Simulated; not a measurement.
# Cu2O (Cuprite) (Pn-3m): further runs

Aim: see how the results for Cu2O (Cuprite) move with the level of theory and the settings. Levels: PBE, LDA, RPBE, revPBE. Tasks: band structure.

All numbers are computed with an electronic-structure code; they aren't measurements. Logs are shortened: lines on timing, memory, paths and dates and some standing lists are left out, and cuts for length are marked.

**Measured values to compare with.**

“Importance of surface oxygen vacancies for ultrafast hot carrier relaxation and transport in Cu2O”, 2021, arxiv:2103.03167 quotes, for a bulk crystal of Cu2O: band gap 2.17 eV (direct).

The results are compared with them further down.

**1. The crystal as given**

The structure is cubic, space group Pn-3m (No. 224). Conventional cell: a = 4.260 Å, b = 4.260 Å, c = 4.260 Å, α = 90.00°, β = 90.00°, γ = 90.00°. Cu (site symmetry -3m) has 2 O at 1.84 Å as nearest neighbours. O (site symmetry -43m) is surrounded by 4 Cu at 1.84 Å.

**2. Band structure, PBE**

Contents of input.yaml:

```yaml
crystal:
  lattice:
    - [4.26, 0.0, 0.0]
    - [0.0, 4.26, 0.0]
    - [0.0, 0.0, 4.26]
  atoms:
    - { symbol: Cu, position: [0.75, 0.25, 0.75] }
    - { symbol: Cu, position: [0.75, 0.75, 0.25] }
    - { symbol: Cu, position: [0.25, 0.75, 0.75] }
    - { symbol: Cu, position: [0.25, 0.25, 0.25] }
    - { symbol: O, position: [0.5, 0.5, 0.5] }
    - { symbol: O, position: [0.0, 0.0, 0.0] }
hamiltonian:
  xc: pbe
  pseudopotentials: { kind: paw }
kpoints:
  mp_grid: { grid: [6, 6, 6] }
  band_path:
    path:
      - [[0.0, 0.0, 0.0], [0.0, 0.5, 0.0], [0.5, 0.5, 0.0], [0.0, 0.0, 0.0], [0.5, 0.5, 0.5], [0.0, 0.5, 0.0]]
      - [[0.5, 0.5, 0.0], [0.5, 0.5, 0.5]]
    npoints: 14
scf:
  occupations: { method: fermi_dirac, width: 0.05 }
  n_extra_bands: 15
output:
  forces: true
  stress: true
  eigenvalues: true
  fatbands: false
  write_density: true
  write_potential: true
  elf: true
  volumetric_format: npy
```

Potentials or basis: built-in PAW.

Started as:

```bash
> dft run input.yaml --threads 2 --pin off --max-ram 5632MiB --backend cpu --events-out ev --progress --plain --runs-dir out
```

What it wrote:

```text
Warning: RAYON_NUM_THREADS=2 ignored (pool sized by the plan → 2); use --threads N
scf.n_extra_bands = 15 over 44 filled bands (N_el = 88.0): the run solves 59 bands
Engine: dft, x86_64-unknown-linux-gnu
Pseudopotentials: kind: paw
Pseudopotential: Cu, paw, valence charge 19, recommended cutoff 420 eV (normal), Cu.paw
Pseudopotential: O, paw, valence charge 6, recommended cutoff 420 eV (normal), O.paw
Functional definition: PBE
  parameter kappa = 0.804
  parameter beta = 0.06672455060314922
  exchange = pbe_x(kappa = kappa, mu = beta*pi^2/3)
  correlation = pbe_c(beta = beta)
Crystal: 6 atoms, lattice volume = 77.309 Å³
Basis set: ecut = 420 eV, 1503 PW (Γ), exchange–correlation on 60×60×60 points (8 copies of the dense FFT grid, shifted against one another)
Bands: 59, of which v1, the nominal top of the filled ones, is band 44 counted from 1 (43 counted from 0)
Symmetry: 48 space group operations
Space group: Pn-3m (ITA 224), of the structure as read, at distance tolerance 4.3e-5 Å
k-points: 20 of 216
Non-local potential: Cu, projectors of the file, l = 0: 3, l = 1: 2, l = 2: 3, l = 3: 1
Non-local potential: O, projectors of the file, l = 0: 2, l = 1: 2, l = 2: 1
PAW form: soft (Blöchl's): semilocal exchange-correlation on the pseudo side does not see the compensation charge
PAW one-centre angular grid: Cu, 590 points (default); XC on 64 Gauss nodes
PAW one-centre angular grid: O, 110 points (default); XC on 64 Gauss nodes
Initial density: superposition of atomic densities (neutral atoms: chi_scale 0, normalization atom), corrected by the library's trained network
Initial wavefunctions: pseudopotential atomic-orbital guess
Functional: x = pbe(κ = 0.804, μ = 0.2195149727645171), c = pbe(β = 0.06672455060314922)
SCF iter   1: F=—  HF=-27632.969205 eV  |F-HF|=—  |Δ(HF+E_count)|=         —  Δρ=1.54e-3  dr2=1.01e-3  ethr=1.77e-3  ⟨swp⟩=5.4  Hψ=4390  notcnv=0  defer=24
preconditioner: auto → Resta (q_TF=auto, 2.788 Å⁻¹)  ε∞=6.9  [insulator: Δε(μ)=0.536 eV  Ē_g=13.017 eV  σ=0.050 eV  W_gap=0.99  n_scr=26 (ndim 8)  ℏωp=31.6 eV  f_vac=0.023  D(μ)=0.00/eV (n_scr^D=0)  ε∞_Penn≈6.9]
SCF iter   2: F=—  HF=-27632.969839 eV  |F-HF|=—  |Δ(HF+E_count)|=   6.34e-4  Δρ=6.38e-4  dr2=1.81e-4  ethr=1.15e-6  ⟨swp⟩=3.0  Hψ=2160  notcnv=0  defer=88
SCF iter   3: F=—  HF=-27632.970045 eV  |F-HF|=—  |Δ(HF+E_count)|=   2.06e-4  Δρ=7.76e-4  dr2=2.71e-4  ethr=2.05e-7  ⟨swp⟩=2.0  Hψ=1880  notcnv=0  defer=88
SCF iter   4: F=—  HF=-27632.970046 eV  |F-HF|=—  |Δ(HF+E_count)|=   8.64e-7  Δρ=1.42e-4  dr2=1.27e-5  ethr=2.05e-7  ⟨swp⟩=2.0  Hψ=1423  notcnv=0  defer=88
SCF iter   5: F=—  HF=-27632.969877 eV  |F-HF|=—  |Δ(HF+E_count)|=   1.69e-4  Δρ=7.93e-5  dr2=3.51e-6  ethr=1.45e-8  ⟨swp⟩=2.0  Hψ=1532  notcnv=0  defer=88
SCF iter   6: F=—  HF=-27632.969877 eV  |F-HF|=—  |Δ(HF+E_count)|=   4.40e-8  Δρ=2.01e-5  dr2=2.20e-7  ethr=3.99e-9  ⟨swp⟩=2.1  Hψ=1467  notcnv=0  defer=88
SCF iter   7: F=-27632.969877 eV  HF=-27632.969877 eV  |F-HF|=7.45e-9  |Δ(HF+E_count)|=   1.48e-8  Δρ=1.28e-5  dr2=6.17e-8  ethr=1.14e-10  ⟨swp⟩=11.9  Hψ=7870  notcnv=0
SCF 1 converged in 7 iterations: F = -27632.969877 eV  dr2 = 6.17e-8
NSCF: frozen V_eff on 86 k-points
SCF converged after 7 iterations
Free energy (F): -27632.969877 eV
Harris-Foulkes:  -27632.969877 eV  (|F-HF|=7.45e-9)
Internal energy: -27632.969792 eV  (E = F + TS)
E sigma→0 (E₀):  -27632.969834 eV
Entropy (-TS):   -0.000085 eV (-0.014 meV/atom)
Fermi energy:    11.314111 eV
--- Per-component energies (eV) ---
  E_band       = -1830.436007
  E_kinetic    = 1544.912586
  E_local      = -19739.510692  (includes V_loc(G=0)·N_el)
  E_nonlocal   = 1675.962141
  E_hartree    = 8615.978351
  E_xc         = -498.753652
  E_vxc        = -641.148848  (∫ρ·V_xc dr)
  E_paw        = -6981.305441  (= ΣΔE_a)
  E_vpaw       = -1902.648806  (= ΣTr[D̂ρ^β])
  E_aug_tail   = 0.006066  (compensation charges beyond the density's cutoff)
  E_ewald      = -12250.259150
  E_smearing   = -0.000085  (= −TS)
  E_closure    = 0.000000  (closes the sum)
  Σ components = -27632.969877   (vs F -27632.969877, Δ=0.00e0)
--- Forces (eV/Å), atoms counted from 1 ---
  atom   1  Cu     0.00000000    -0.00000000    -0.00000000
  atom   2  Cu     0.00000000    -0.00000000    -0.00000000
  atom   3  Cu     0.00000000    -0.00000000    -0.00000000
  atom   4  Cu     0.00000000    -0.00000000     0.00000000
  atom   5  O      0.00000000     0.00000000     0.00000000
  atom   6  O      0.00000000    -0.00000000     0.00000000
  max |Σ_I F_I| component: 2.31e-18 eV/Å
--- Stress (GPa, compression-positive) ---
        3.218587       0.000000       0.000000
        0.000000       3.218587       0.000000
        0.000000       0.000000       3.218587
  P = ⅓ Tr σ = 3.2186 GPa (32.186 kbar)
--- Band table (eV; the first three rows and the last of 20) ---
  k-point 0: bands = ["-101.0674", "-101.0660", "-101.0660", "-101.0660", "-58.6265", "-58.6123", "-58.6123", "-58.6123", "-58.3877", "-58.3877", "-58.3800", "-58.3800", "-58.3800", "-58.3766", "-58.3766", "-58.3766", "-9.2098", "-8.4590", "3.7048", "3.7048", "3.7048", "6.0991", "6.1481", "6.1481", "6.1481", "7.9757", "7.9757", "8.1042", "8.1042", "8.1042", "8.9877", "8.9877", "9.1012", "9.1012", "9.1012", "9.2415", "9.2415", "9.2415", "9.4442", "9.4442", "9.4442", "10.9989", "10.9989", "10.9989", "11.5329", "12.2115", "12.2115", "18.9105", "18.9105", "18.9105", "20.2743", "20.2743", "20.2743", "21.5032", "23.6585", "23.6585", "23.6585", "23.6935", "23.6935"]
  k-point 1: bands = ["-101.0673", "-101.0661", "-101.0660", "-101.0660", "-58.6256", "-58.6132", "-58.6122", "-58.6122", "-58.3871", "-58.3869", "-58.3805", "-58.3798", "-58.3798", "-58.3774", "-58.3768", "-58.3768", "-9.1587", "-8.5083", "3.7742", "3.8075", "3.8075", "5.5495", "5.8889", "5.8889", "6.5613", "8.0247", "8.1052", "8.1348", "8.2964", "8.2964", "8.9750", "9.0072", "9.0420", "9.1378", "9.1378", "9.1482", "9.2986", "9.2986", "9.3085", "9.4198", "9.4198", "10.1340", "10.9306", "10.9306", "11.7728", "12.6495", "13.1287", "18.4414", "18.7797", "18.7797", "18.9574", "19.6980", "19.6980", "22.5132", "23.4942", "23.8296", "24.4080", "24.4080", "25.3603"]
  k-point 2: bands = ["-101.0671", "-101.0664", "-101.0660", "-101.0660", "-58.6230", "-58.6158", "-58.6122", "-58.6122", "-58.3857", "-58.3849", "-58.3819", "-58.3795", "-58.3795", "-58.3794", "-58.3772", "-58.3772", "-9.0200", "-8.6440", "3.9915", "4.0834", "4.0834", "4.9162", "5.3765", "5.3765", "7.0164", "8.0082", "8.1749", "8.4100", "8.6179", "8.6179", "8.7882", "8.8610", "8.9453", "9.0611", "9.0887", "9.0887", "9.2152", "9.2604", "9.3452", "9.3452", "9.5931", "9.5931", "10.7475", "10.7475", "12.4247", "13.7306", "13.7342", "16.9927", "18.5183", "18.5183", "18.6360", "18.9419", "18.9419", "22.2882", "23.8197", "24.7832", "25.4150", "25.4150", "25.5024"]
  k-point 19: bands = ["-101.0665", "-101.0663", "-101.0663", "-101.0663", "-58.6271", "-58.6121", "-58.6121", "-58.6121", "-58.3869", "-58.3869", "-58.3869", "-58.3770", "-58.3770", "-58.3768", "-58.3768", "-58.3768", "-9.0298", "-8.5369", "3.8013", "3.8013", "3.8013", "5.2657", "5.2657", "5.2657", "7.7611", "7.7611", "7.7611", "8.4758", "8.4758", "8.7109", "8.7109", "8.7109", "9.0563", "9.0563", "9.0563", "9.2537", "9.2537", "9.2537", "9.3905", "9.3905", "10.0134", "10.4303", "10.4303", "10.4303", "13.4227", "13.4227", "13.4227", "15.8722", "15.8722", "15.8722", "18.0571", "18.6625", "24.8680", "24.8680", "25.9409", "25.9409", "25.9409", "27.2237", "27.2237"]
```

Run time: 14 s. Hardware: 2 threads of Intel Xeon at 2.50GHz (Skylake/Cascade Lake), shared host; peak memory 0.5 GiB.

Results:

```
Free energy             : -27632.9699 eV
Pressure                : 3.2 GPa
Band gap on the k mesh  : 0.53 eV, direct
Band gap along the path : 0.53 eV, direct
```

Levels at the corners of the path, in eV from the valence-band top:
| point | band 41 | band 42 | band 43 | band 44 | band 45 | band 46 | band 47 | band 48 |
| --- | --- | --- | --- | --- | --- | --- | --- | --- |
| Γ | -1.55 | 0.00 | 0.00 | 0.00 | 0.53 | 1.21 | 1.21 | 7.91 |
| X | -1.20 | -1.20 | -0.39 | -0.39 | 2.25 | 2.25 | 4.21 | 4.21 |
| M | -1.21 | -1.21 | -0.66 | -0.66 | 1.90 | 1.90 | 3.83 | 3.83 |
| Γ | -1.55 | 0.00 | 0.00 | 0.00 | 0.53 | 1.21 | 1.21 | 7.91 |
| R | -0.99 | -0.57 | -0.57 | -0.57 | 2.42 | 2.42 | 2.42 | 4.87 |
| X | -1.20 | -1.20 | -0.39 | -0.39 | 2.25 | 2.25 | 4.21 | 4.21 |
| M | -1.21 | -1.21 | -0.66 | -0.66 | 1.90 | 1.90 | 3.83 | 3.83 |
| R | -0.99 | -0.57 | -0.57 | -0.57 | 2.42 | 2.42 | 2.42 | 4.87 |

Caveat: the pressure holds a Pulay correction of +0.4 GPa for the finite cutoff.

**3. Band structure, LDA**

Changes to input.yaml since step 2:

```diff
@@ -13,3 +13,3 @@
 hamiltonian:
-  xc: pbe
+  xc: lda
   pseudopotentials: { kind: paw }
@@ -30,5 +30 @@
   fatbands: false
-  write_density: true
-  write_potential: true
-  elf: true
-  volumetric_format: npy
```

Potentials or basis: built-in PAW.

Started as:

```bash
> dft run input.yaml --threads 2 --pin off --max-ram 5632MiB --backend cpu --events-out ev --progress --plain --runs-dir out
```

Wall time 14 s (2 threads of Intel Xeon at 2.50GHz (Skylake/Cascade Lake), shared host); peak memory 0.46 GiB.

The run converged. Its results:

```yaml
Free_energy: -27330.4712 eV
Pressure: -8.4 GPa
Band_gap_on_the_k_mesh: 0.54 eV, direct
Band_gap_along_the_path: 0.54 eV, direct
```

Levels at the corners of the path, in eV from the valence-band top:
```tsv
point	band 42	band 43	band 44	band 45	band 46	band 47
Γ	0.00	0.00	0.00	0.54	1.20	1.20
X	-1.18	-0.41	-0.41	2.26	2.26	4.21
M	-1.20	-0.67	-0.67	1.90	1.90	3.83
Γ	0.00	0.00	0.00	0.54	1.20	1.20
R	-0.57	-0.57	-0.57	2.42	2.42	2.42
X	-1.18	-0.41	-0.41	2.26	2.26	4.21
M	-1.20	-0.67	-0.67	1.90	1.90	3.83
R	-0.57	-0.57	-0.57	2.42	2.42	2.42
```

Caveat: the pressure holds a Pulay correction of +0.5 GPa for the finite cutoff; the PAW data sets come from PBE, with cores solved anew for the run's functional, which leaves a small shift of forces and pressure.

**4. Band structure, RPBE**

Changes to input.yaml since step 3:

```diff
@@ -13,3 +13,3 @@
 hamiltonian:
-  xc: lda
+  xc: rpbe
   pseudopotentials: { kind: paw }
@@ -29,2 +29,2 @@
   eigenvalues: true
-  fatbands: false
+  fatbands: true
```

Started as:

```bash
> dft run input.yaml --threads 2 --pin off --max-ram 5632MiB --backend cpu --events-out ev --progress --plain --runs-dir out
```

Wall time 18 s (2 threads of Intel Xeon at 2.50GHz (Skylake/Cascade Lake), shared host); peak memory 0.47 GiB.

The run converged. Its results:

```
Free energy             : -27657.2622 eV
Pressure                : 7.6 GPa
Band gap on the k mesh  : 0.54 eV, direct
Band gap along the path : 0.54 eV, direct
```

Levels at the corners of the path, in eV from the valence-band top:
| point | band 42 | band 43 | band 44 | band 45 | band 46 | band 47 |
| --- | --- | --- | --- | --- | --- | --- |
| Γ | 0.00 | 0.00 | 0.00 | 0.54 | 1.23 | 1.23 |
| X | -1.20 | -0.39 | -0.39 | 2.26 | 2.26 | 4.23 |
| M | -1.22 | -0.65 | -0.65 | 1.92 | 1.92 | 3.84 |
| Γ | 0.00 | 0.00 | 0.00 | 0.54 | 1.23 | 1.23 |
| R | -0.57 | -0.57 | -0.57 | 2.44 | 2.44 | 2.44 |
| X | -1.20 | -0.39 | -0.39 | 2.26 | 2.26 | 4.23 |
| M | -1.22 | -0.65 | -0.65 | 1.92 | 1.92 | 3.84 |
| R | -0.57 | -0.57 | -0.57 | 2.44 | 2.44 | 2.44 |

Caveat: the pressure holds a Pulay correction of +0.4 GPa for the finite cutoff; the PAW data sets come from PBE, with cores solved anew for the run's functional, which leaves a small shift of forces and pressure.

**5. Band structure, revPBE**

Changes to input.yaml since step 4:

```diff
@@ -13,3 +13,3 @@
 hamiltonian:
-  xc: rpbe
+  xc: revpbe
   pseudopotentials: { kind: paw }
@@ -29,2 +29,6 @@
   eigenvalues: true
-  fatbands: true
+  fatbands: false
+  write_density: true
+  write_potential: true
+  elf: true
+  volumetric_format: npy
```

Started as:

```bash
> dft run input.yaml --threads 2 --pin off --max-ram 5632MiB --backend cpu --events-out ev --progress --plain --runs-dir out
```

Wall time 15 s (2 threads of Intel Xeon at 2.50GHz (Skylake/Cascade Lake), shared host); peak memory 0.5 GiB.

Results (log left out):

* Free energy: -27650.3090 eV
* Pressure: 6.4 GPa
* Band gap on the k mesh: 0.54 eV, direct
* Band gap along the path: 0.54 eV, direct

Levels at the corners of the path, in eV from the valence-band top:
```csv
point,band 41,band 42,band 43,band 44,band 45,band 46,band 47,band 48
Γ,-1.56,0.00,0.00,0.00,0.54,1.23,1.23,7.95
X,-1.20,-1.20,-0.39,-0.39,2.25,2.25,4.22,4.22
M,-1.22,-1.22,-0.66,-0.66,1.92,1.92,3.84,3.84
Γ,-1.56,0.00,0.00,0.00,0.54,1.23,1.23,7.95
R,-0.98,-0.57,-0.57,-0.57,2.44,2.44,2.44,4.89
X,-1.20,-1.20,-0.39,-0.39,2.25,2.25,4.22,4.22
M,-1.22,-1.22,-0.66,-0.66,1.92,1.92,3.84,3.84
R,-0.98,-0.57,-0.57,-0.57,2.44,2.44,2.44,4.89
```

Caveat: the pressure holds a Pulay correction of +0.4 GPa for the finite cutoff; the PAW data sets come from PBE, with cores solved anew for the run's functional, which leaves a small shift of forces and pressure.

**6. Overview**

```csv
level,gap on the mesh (eV),pressure (GPa)
PBE,0.53,3.2
LDA,0.54,-8.4
RPBE,0.54,7.6
revPBE,0.54,6.4
```

Alike in all rows: task band structure; potentials or basis built-in PAW; no spin polarisation; cell as given; k mesh 6 × 6 × 6; cutoff (eV) 420; smearing fermi-dirac 0.05 eV.

On the cell as given the gap runs from 0.53 eV (PBE) to 0.54 eV (LDA). The pressure there spans -8.4 GPa (LDA) to 7.6 GPa (RPBE); a positive pressure means that this level wants a larger cell, a negative one a smaller.

Caveats: the PAW data sets come from PBE, with cores solved anew for the run's functional, which leaves a small shift of forces and pressure (some runs).

Total energies depend on the potentials used, so only differences within one code and one set of settings carry meaning.

**7. Against experiment**

Step 2. Against the measured gap of Cu2O, 2.17 eV (direct; quoted in “Importance of surface oxygen vacancies for ultrafast hot carrier relaxation and transport in Cu2O”, 2021, arxiv:2103.03167), the calculated 0.53 eV is off by -1.64 eV. So large a miss can be the level of theory's own, or it may mean another phase, state or a wrong row. The value is that of PBE, without temperature or zero-point motion. Semilocal functionals fall short of measured gaps as a rule.

Step 3. Measured gap of Cu2O: 2.17 eV (direct; quoted in “Importance of surface oxygen vacancies for ultrafast hot carrier relaxation and transport in Cu2O”, 2021, arxiv:2103.03167). This calculation gives 0.54 eV (-1.63 eV). So large a miss can be the level of theory's own, or it may mean another phase, state or a wrong row. The value is that of LDA, without temperature or zero-point motion. Semilocal functionals fall short of measured gaps as a rule.

Step 4. Measured gap of Cu2O: 2.17 eV (direct; quoted in “Importance of surface oxygen vacancies for ultrafast hot carrier relaxation and transport in Cu2O”, 2021, arxiv:2103.03167). This calculation gives 0.54 eV (-1.63 eV). So large a miss can be the level of theory's own, or it may mean another phase, state or a wrong row. The value is that of RPBE, without temperature or zero-point motion. Semilocal functionals fall short of measured gaps as a rule.

Step 5. A measured gap of Cu2O is 2.17 eV (direct; quoted in “Importance of surface oxygen vacancies for ultrafast hot carrier relaxation and transport in Cu2O”, 2021, arxiv:2103.03167); the calculated 0.54 eV misses it by -1.63 eV. So large a miss can be the level of theory's own, or it may mean another phase, state or a wrong row. The value is that of revPBE, without temperature or zero-point motion. Semilocal functionals fall short of measured gaps as a rule.
